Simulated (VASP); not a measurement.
# CdO (Monteponite) (Fm-3m) in VASP: settings compared, part 2 of 3

VASP 6.6.1. Earlier steps stand in the parts before.

### 3 Band structure, PW91

POSCAR reads:

```
CdO
1.0
    0.0000000000      2.3495000000      2.3495000000
    2.3495000000      0.0000000000      2.3495000000
    2.3495000000      2.3495000000      0.0000000000
Cd O
1 1
Direct
    0.0000000000      0.0000000000      0.0000000000
    0.5000000000      0.5000000000      0.5000000000
```

INCAR.step1 reads:

```
SYSTEM = CdO
  ALGO = Normal
  EDIFF = 1E-6
  ENCUT = 520
  GGA = 91
  ISIF = 2
  ISMEAR = -1
  LASPH = .True.
  LCHARG = .True.
  LREAL = .False.
  LWAVE = .False.
  NBANDS = 16
  NELM = 80
  PREC = Accurate
  SIGMA = 0.05
```

KPOINTS.step1 reads:

```
k-points
0
Gamma
  10 10 10
  0 0 0
```

INCAR.step2 reads:

```
SYSTEM = CdO
  ALGO = Normal
  EDIFF = 1E-6
  ENCUT = 520
  GGA = 91
  ICHARG = 11
  ISIF = 2
  ISMEAR = 0
  LASPH = .True.
  LCHARG = .False.
  LREAL = .False.
  LWAVE = .False.
  NBANDS = 16
  NELM = 80
  PREC = Accurate
  SIGMA = 0.05
```

KPOINTS.step2 reads:

```
path GXWKGLUWLK,UX
15
line-mode
reciprocal
 0.0000000000  0.0000000000  0.0000000000  G
 0.5000000000  0.0000000000  0.5000000000  X

 0.5000000000  0.0000000000  0.5000000000  X
 0.5000000000  0.2500000000  0.7500000000  W

 0.5000000000  0.2500000000  0.7500000000  W
 0.3750000000  0.3750000000  0.7500000000  K

 0.3750000000  0.3750000000  0.7500000000  K
 0.0000000000  0.0000000000  0.0000000000  G

 0.0000000000  0.0000000000  0.0000000000  G
 0.5000000000  0.5000000000  0.5000000000  L

 0.5000000000  0.5000000000  0.5000000000  L
 0.6250000000  0.2500000000  0.6250000000  U

 0.6250000000  0.2500000000  0.6250000000  U
 0.5000000000  0.2500000000  0.7500000000  W

 0.5000000000  0.2500000000  0.7500000000  W
 0.5000000000  0.5000000000  0.5000000000  L

 0.5000000000  0.5000000000  0.5000000000  L
 0.3750000000  0.3750000000  0.7500000000  K

 0.6250000000  0.2500000000  0.6250000000  U
 0.5000000000  0.0000000000  0.5000000000  X
```

Potentials or basis: VASP PAW PBE potentials, release 64 (Cd, O).

Started as:

```sh
cat potpaw_PBE.64/Cd/POTCAR potpaw_PBE.64/O/POTCAR > POTCAR
cp INCAR.step1 INCAR
cp KPOINTS.step1 KPOINTS
mpirun -np 1 vasp_std > vasp.out
cp INCAR.step2 INCAR
cp KPOINTS.step2 KPOINTS
mpirun -np 1 vasp_std > vasp.out
```

Wall time 1.8 min (1 thread of Intel Xeon Platinum 8175M at 2.50GHz (Skylake/Cascade Lake), shared host); peak memory 0.19 GiB.

The run converged. Its results:

```yaml
Band_gap_along_the_path: none (metal or under the smearing width)
```

Levels at the corners of the path, in eV from the Fermi level:
| point | band 5 | band 6 | band 7 | band 8 | band 9 | band 10 | band 11 | band 12 | band 13 | band 14 |
| --- | --- | --- | --- | --- | --- | --- | --- | --- | --- | --- |
| Γ | -6.58 | -6.58 | -1.50 | -1.50 | -1.50 | -0.57 | 14.87 | 16.89 | 16.89 | 16.89 |
| X | -6.17 | -5.87 | -4.49 | -2.47 | -2.47 | 3.73 | 8.39 | 11.10 | 13.18 | 13.18 |
| X | -6.17 | -5.87 | -4.49 | -2.47 | -2.47 | 3.73 | 8.39 | 11.10 | 13.18 | 13.18 |
| W | -6.17 | -5.98 | -3.15 | -3.15 | -2.03 | 5.84 | 8.79 | 8.79 | 10.58 | 18.60 |
| W | -6.17 | -5.98 | -3.15 | -3.15 | -2.03 | 5.84 | 8.79 | 8.79 | 10.58 | 18.60 |
| K | -6.27 | -6.16 | -3.56 | -3.04 | -1.42 | 5.27 | 8.47 | 8.50 | 12.77 | 15.55 |
| K | -6.27 | -6.16 | -3.56 | -3.04 | -1.42 | 5.27 | 8.47 | 8.50 | 12.77 | 15.55 |
| Γ | -6.58 | -6.58 | -1.50 | -1.50 | -1.50 | -0.57 | 14.87 | 16.89 | 16.89 | 16.89 |
| Γ | -6.58 | -6.58 | -1.50 | -1.50 | -1.50 | -0.57 | 14.87 | 16.89 | 16.89 | 16.89 |
| L | -6.32 | -6.32 | -3.97 | -0.17 | -0.17 | 4.30 | 7.15 | 11.78 | 11.78 | 17.64 |
| L | -6.32 | -6.32 | -3.97 | -0.17 | -0.17 | 4.30 | 7.15 | 11.78 | 11.78 | 17.64 |
| U | -6.27 | -6.16 | -3.56 | -3.04 | -1.42 | 5.27 | 8.47 | 8.50 | 12.77 | 15.55 |
| U | -6.27 | -6.16 | -3.56 | -3.04 | -1.42 | 5.27 | 8.47 | 8.50 | 12.77 | 15.55 |
| W | -6.17 | -5.98 | -3.15 | -3.15 | -2.03 | 5.84 | 8.79 | 8.79 | 10.58 | 18.60 |
| W | -6.17 | -5.98 | -3.15 | -3.15 | -2.03 | 5.84 | 8.79 | 8.79 | 10.58 | 18.60 |
| L | -6.32 | -6.32 | -3.97 | -0.17 | -0.17 | 4.30 | 7.15 | 11.78 | 11.78 | 17.64 |
| L | -6.32 | -6.32 | -3.97 | -0.17 | -0.17 | 4.30 | 7.15 | 11.78 | 11.78 | 17.64 |
| K | -6.27 | -6.16 | -3.56 | -3.04 | -1.42 | 5.27 | 8.47 | 8.50 | 12.77 | 15.55 |
| U | -6.27 | -6.16 | -3.56 | -3.04 | -1.42 | 5.27 | 8.47 | 8.50 | 12.77 | 15.55 |
| X | -6.17 | -5.87 | -4.49 | -2.47 | -2.47 | 3.73 | 8.39 | 11.10 | 13.18 | 13.18 |

Caveat: the log is that of the step along the path at fixed density, whose energy, stress, charges and moments have no meaning; the PAW data sets were made with another functional, which shifts forces and pressure a little; this crystal is a semiconductor, whose small gap the functional closes, so the metal is an error of the method.

### 4 Band structure, PBE

INCAR reads:

```
SYSTEM = CdO
  PREC = Accurate
  ENCUT = 900
  EDIFF = 1E-6
  ISMEAR = -1
  SIGMA = 0.05
  LREAL = .False.
  LASPH = .True.
  NELM = 100
  ALGO = Normal
  ISIF = 2
  LWAVE = .False.
  LCHARG = .False.
  GGA = PE
  NBANDS = 16
```

KPOINTS reads:

```
Automatic mesh
0
Gamma
  10 10 10
  0 0 0
```

POSCAR is that of step 3.

KPOINTS_OPT reads:

```
path GXWKGLUWLK,UX
15
line-mode
reciprocal
 0.0000000000  0.0000000000  0.0000000000  G
 0.5000000000  0.0000000000  0.5000000000  X

 0.5000000000  0.0000000000  0.5000000000  X
 0.5000000000  0.2500000000  0.7500000000  W

 0.5000000000  0.2500000000  0.7500000000  W
 0.3750000000  0.3750000000  0.7500000000  K

 0.3750000000  0.3750000000  0.7500000000  K
 0.0000000000  0.0000000000  0.0000000000  G

 0.0000000000  0.0000000000  0.0000000000  G
 0.5000000000  0.5000000000  0.5000000000  L

 0.5000000000  0.5000000000  0.5000000000  L
 0.6250000000  0.2500000000  0.6250000000  U

 0.6250000000  0.2500000000  0.6250000000  U
 0.5000000000  0.2500000000  0.7500000000  W

 0.5000000000  0.2500000000  0.7500000000  W
 0.5000000000  0.5000000000  0.5000000000  L

 0.5000000000  0.5000000000  0.5000000000  L
 0.3750000000  0.3750000000  0.7500000000  K

 0.6250000000  0.2500000000  0.6250000000  U
 0.5000000000  0.0000000000  0.5000000000  X
```

Potentials or basis: VASP PAW PBE potentials, release 64 (Cd, O_h).

Started as:

```sh
cat potpaw_PBE.64/Cd/POTCAR potpaw_PBE.64/O_h/POTCAR > POTCAR
mpirun -np 1 vasp_std > vasp.out
```

Wall time 1.8 min (1 thread of AMD EPYC 7R13 (Zen 3), shared host); peak memory 0.2 GiB.

Results (log left out):

```yaml
Free_energy: -7.7027 eV
Pressure: 7.2 GPa
Band_gap_along_the_path: none (metal or under the smearing width)
```

Levels at the corners of the path, in eV from the Fermi level:
| point | band 5 | band 6 | band 7 | band 8 | band 9 | band 10 | band 11 | band 12 | band 13 | band 14 |
| --- | --- | --- | --- | --- | --- | --- | --- | --- | --- | --- |
| Γ | -6.56 | -6.56 | -1.49 | -1.49 | -1.49 | -0.59 | 14.83 | 16.87 | 16.87 | 16.87 |
| X | -6.18 | -5.86 | -4.49 | -2.47 | -2.47 | 3.73 | 8.39 | 11.06 | 13.20 | 13.20 |
| X | -6.18 | -5.86 | -4.49 | -2.47 | -2.47 | 3.73 | 8.39 | 11.06 | 13.20 | 13.20 |
| W | -6.18 | -5.97 | -3.16 | -3.16 | -2.03 | 5.84 | 8.79 | 8.79 | 10.58 | 18.60 |
| W | -6.18 | -5.97 | -3.16 | -3.16 | -2.03 | 5.84 | 8.79 | 8.79 | 10.58 | 18.60 |
| K | -6.27 | -6.16 | -3.56 | -3.04 | -1.42 | 5.27 | 8.46 | 8.50 | 12.78 | 15.53 |
| K | -6.27 | -6.16 | -3.56 | -3.04 | -1.42 | 5.27 | 8.46 | 8.50 | 12.78 | 15.53 |
| Γ | -6.56 | -6.56 | -1.49 | -1.49 | -1.49 | -0.59 | 14.83 | 16.87 | 16.87 | 16.87 |
| Γ | -6.56 | -6.56 | -1.49 | -1.49 | -1.49 | -0.59 | 14.83 | 16.87 | 16.87 | 16.87 |
| L | -6.32 | -6.32 | -3.97 | -0.17 | -0.17 | 4.28 | 7.15 | 11.79 | 11.79 | 17.60 |
| L | -6.32 | -6.32 | -3.97 | -0.17 | -0.17 | 4.28 | 7.15 | 11.79 | 11.79 | 17.60 |
| U | -6.27 | -6.16 | -3.56 | -3.04 | -1.42 | 5.27 | 8.46 | 8.50 | 12.78 | 15.53 |
| U | -6.27 | -6.16 | -3.56 | -3.04 | -1.42 | 5.27 | 8.46 | 8.50 | 12.78 | 15.53 |
| W | -6.18 | -5.97 | -3.16 | -3.16 | -2.03 | 5.84 | 8.79 | 8.79 | 10.58 | 18.60 |
| W | -6.18 | -5.97 | -3.16 | -3.16 | -2.03 | 5.84 | 8.79 | 8.79 | 10.58 | 18.60 |
| L | -6.32 | -6.32 | -3.97 | -0.17 | -0.17 | 4.28 | 7.15 | 11.79 | 11.79 | 17.60 |
| L | -6.32 | -6.32 | -3.97 | -0.17 | -0.17 | 4.28 | 7.15 | 11.79 | 11.79 | 17.60 |
| K | -6.27 | -6.16 | -3.56 | -3.04 | -1.42 | 5.27 | 8.46 | 8.50 | 12.78 | 15.53 |
| U | -6.27 | -6.16 | -3.56 | -3.04 | -1.42 | 5.27 | 8.46 | 8.50 | 12.78 | 15.53 |
| X | -6.18 | -5.86 | -4.49 | -2.47 | -2.47 | 3.73 | 8.39 | 11.06 | 13.20 | 13.20 |

Caveat: the cutoff is under 1.25 times the usual one of these potentials, so pressure, stress and relaxed cells hold a basis-set (Pulay) error; this crystal is a semiconductor, whose small gap the functional closes, so the metal is an error of the method.

### 5 Band structure, PBE

INCAR reads:

```
PREC     = Accurate       # precision mode
ENCUT    = 400            # plane-wave cutoff, eV
EDIFF    = 1E-7           # SCF threshold, eV
ISMEAR   = -1             # smearing method
SIGMA    = 0.05           # smearing width, eV
LREAL    = F              # projectors in reciprocal space
LASPH    = T              # aspherical terms in the spheres
NELM     = 100            # most SCF steps
ALGO     = Normal         # electronic algorithm
ISIF     = 2              # what is computed and relaxed
LWAVE    = F              # write WAVECAR
LCHARG   = F              # write CHGCAR
GGA      = PE             # functional
```

KPOINTS reads:

```
Automatic mesh
0
Gamma
  10 10 10
```

POSCAR is that of step 4.

Edit KPOINTS_OPT of step 4 so:

```diff
@@ -1,3 +1,3 @@
 path GXWKGLUWLK,UX
-15
+10
 line-mode
```

Potentials or basis: VASP PAW PBE potentials, release 64 (Cd, O_s).

Started as:

```sh
cat potpaw_PBE.64/Cd/POTCAR potpaw_PBE.64/O_s/POTCAR > POTCAR
mpirun -np 1 vasp_std > vasp.out
```

OUTCAR:

```text
PREC = Accurate
   ENCUT = 400
   EDIFF = 1E-7
   ISMEAR = -1
   LREAL = F
   LASPH = T
   NELM = 100
   ISIF = 2
   GGA = PE

 ion  position               nearest neighbor table
   1  0.000  0.000  0.000-   2 2.35   2 2.35   2 2.35   2 2.35   2 2.35   2 2.35
   2  0.500  0.500  0.500-   1 2.35   1 2.35   1 2.35   1 2.35   1 2.35   1 2.35

  LATTYP: Found a face centered cubic cell.
 ALAT       =     4.6990000000

  Lattice vectors:

 A1 = (   0.0000000000,   2.3495000000,   2.3495000000)
 A2 = (   2.3495000000,   0.0000000000,   2.3495000000)
 A3 = (   2.3495000000,   2.3495000000,   0.0000000000)

Analysis of symmetry for initial positions (statically):
=====================================================================
 Subroutine PRICEL returns:
 Original cell was already a primitive cell.

 Routine SETGRP: Setting up the symmetry group for a
 face centered cubic supercell.

 Subroutine GETGRP returns: Found 48 space group operations
 (whereof 48 operations were pure point group operations)
 out of a pool of 48 trial point group operations.

The static configuration has the point symmetry O_h .
[... 174 lines left out ...]
      4      -4.4461      2.00000
      5      -4.1379      2.00000
      6      -4.1379      2.00000
      7       0.9262      2.00000
      8       0.9262      2.00000
      9       0.9262      2.00000
     10       1.8280      1.99999
     11      17.2455      0.00000
     12      19.3123      0.00000
     13      19.3123      0.00000
[... 354 lines left out ...]
  band No.  band energies     occupation
      1     -14.5085      2.00000
      2      -4.8054      2.00000
      3      -4.5263      2.00000
      4      -4.1548      2.00000
      5      -3.9802      2.00000
      6      -3.8524      2.00000
      7      -1.1942      2.00000
      8       0.3967      2.00000
      9       0.4673      2.00000
     10       6.7247      0.00000
     11      11.0499      0.00000
     12      13.1612      0.00000
     13      15.5408      0.00000

 [... further k-points ...]

------------------------ aborting loop because EDIFF is reached ----------------------------------------

  FORCE on cell =-STRESS in cart. coord.  units (eV):
  Direction    XX          YY          ZZ          XY          YZ          ZX
  --------------------------------------------------------------------------------------
  -------------------------------------------------------------------------------------
  Total        1.0892079      1.0892079      1.0892079      0.0000000     -0.0000000      0.0000000
  in kB       67.2767530     67.2767530     67.2767530      0.0000000     -0.0000000      0.0000000
  external PRESSURE =      67.2767530 kB  Pullay stress =       0.0000000 kB

 VOLUME and BASIS-vectors are now :
 -----------------------------------------------------------------------------
  energy-cutoff  :      400.00
  volume of cell :       25.94
      direct lattice vectors                 reciprocal lattice vectors
     0.000000000  2.349500000  2.349500000    -0.212811236  0.212811236  0.212811236
     2.349500000  0.000000000  2.349500000     0.212811236 -0.212811236  0.212811236
     2.349500000  2.349500000  0.000000000     0.212811236  0.212811236 -0.212811236

 POSITION                                       TOTAL-FORCE (eV/Angst)
 -----------------------------------------------------------------------------------
      0.00000      0.00000      0.00000         0.000000      0.000000     -0.000000
      2.34950      2.34950      2.34950        -0.000000     -0.000000      0.000000
 -----------------------------------------------------------------------------------
    total drift:                                0.000000     -0.000000     -0.000000

  FREE ENERGIE OF THE ION-ELECTRON SYSTEM (eV)
  ---------------------------------------------------
  free  energy   TOTEN  =        -7.6913838323 eV

  energy  without entropy=       -7.6908453419  energy(sigma->0) =       -7.69111459
```

OSZICAR:

```text
N       E                     dE             d eps       ncg     rms          rms(c)
DAV:   1     0.959790175967E+02    0.95979E+02   -0.93065E+03  1344   0.117E+03
DAV:   2    -0.739157369399E+01   -0.10337E+03   -0.97253E+02  1287   0.324E+02
DAV:   3    -0.951278786387E+01   -0.21212E+01   -0.21182E+01  1387   0.531E+01
[... 26 lines left out ...]
DAV:   6    -0.335937039875E+04   -0.39198E-05     1242
DAV:   7    -0.335937039877E+04   -0.20495E-07      921
       N       E                     dE             ncg
DAV:   1     0.273155618085E+05   -0.37883E+04      156
DAV:   2     0.266154867023E+05   -0.70008E+03      156
DAV:   3     0.265992463614E+05   -0.16240E+02      186
DAV:   4     0.265992092853E+05   -0.37076E-01      176
DAV:   5     0.265992091562E+05   -0.12914E-03      181
DAV:   6     0.265992091556E+05   -0.56520E-06      186
DAV:   7     0.265992091556E+05   -0.25684E-08      123
```

stdout:

```text
POSCAR found type information on POSCAR CdO
 POSCAR found :  2 types and       2 ions
 scaLAPACK will be used
 LDA part: xc-table for (Slater+PW92), standard interpolation
 POSCAR, INCAR and KPOINTS ok, starting setup
 FFT: planning ... GRIDC
 FFT: planning ... GRID_SOFT
 FFT: planning ... GRID
 WAVECAR not read
 entering main loop
 Start KPOINTS_OPT (optional k-point list driver)
k-point batch [1-47\100]
k-point batch [48-94\100]
k-point batch [95-100\100]
```

It took 19 s on 1 thread of AMD EPYC 7R13 (Zen 3), shared host; peak memory 0.12 GiB.

What came out:

```
Free energy             : -7.6914 eV
Pressure                : 6.7 GPa
Band gap along the path : none (metal or under the smearing width)
```

Levels at the corners of the path, in eV from the Fermi level:
| point | band 6 | band 7 | band 8 | band 9 | band 10 | band 11 | band 12 | band 13 |
| --- | --- | --- | --- | --- | --- | --- | --- | --- |
| Γ | -6.56 | -1.50 | -1.50 | -1.50 | -0.59 | 14.82 | 16.89 | 16.89 |
| X | -5.86 | -4.50 | -2.47 | -2.47 | 3.73 | 8.39 | 11.07 | 13.20 |
| X | -5.86 | -4.50 | -2.47 | -2.47 | 3.73 | 8.39 | 11.07 | 13.20 |
| W | -5.97 | -3.16 | -3.16 | -2.03 | 5.84 | 8.79 | 8.79 | 10.59 |
| W | -5.97 | -3.16 | -3.16 | -2.03 | 5.84 | 8.79 | 8.79 | 10.59 |
| K | -6.15 | -3.56 | -3.04 | -1.42 | 5.27 | 8.46 | 8.49 | 12.78 |
| K | -6.15 | -3.56 | -3.04 | -1.42 | 5.27 | 8.46 | 8.49 | 12.78 |
| Γ | -6.56 | -1.50 | -1.50 | -1.50 | -0.59 | 14.82 | 16.89 | 16.89 |
| Γ | -6.56 | -1.50 | -1.50 | -1.50 | -0.59 | 14.82 | 16.89 | 16.89 |
| L | -6.31 | -3.97 | -0.17 | -0.17 | 4.28 | 7.15 | 11.80 | 11.80 |
| L | -6.31 | -3.97 | -0.17 | -0.17 | 4.28 | 7.15 | 11.80 | 11.80 |
| U | -6.15 | -3.56 | -3.04 | -1.42 | 5.27 | 8.46 | 8.49 | 12.78 |
| U | -6.15 | -3.56 | -3.04 | -1.42 | 5.27 | 8.46 | 8.49 | 12.78 |
| W | -5.97 | -3.16 | -3.16 | -2.03 | 5.84 | 8.79 | 8.79 | 10.59 |
| W | -5.97 | -3.16 | -3.16 | -2.03 | 5.84 | 8.79 | 8.79 | 10.59 |
| L | -6.31 | -3.97 | -0.17 | -0.17 | 4.28 | 7.15 | 11.80 | 11.80 |
| L | -6.31 | -3.97 | -0.17 | -0.17 | 4.28 | 7.15 | 11.80 | 11.80 |
| K | -6.15 | -3.56 | -3.04 | -1.42 | 5.27 | 8.46 | 8.49 | 12.78 |
| U | -6.15 | -3.56 | -3.04 | -1.42 | 5.27 | 8.46 | 8.49 | 12.78 |
| X | -5.86 | -4.50 | -2.47 | -2.47 | 3.73 | 8.39 | 11.07 | 13.20 |

Caveat: this crystal is a semiconductor, whose small gap the functional closes, so the metal is an error of the method.

(Part 2 of 3 ends here.)
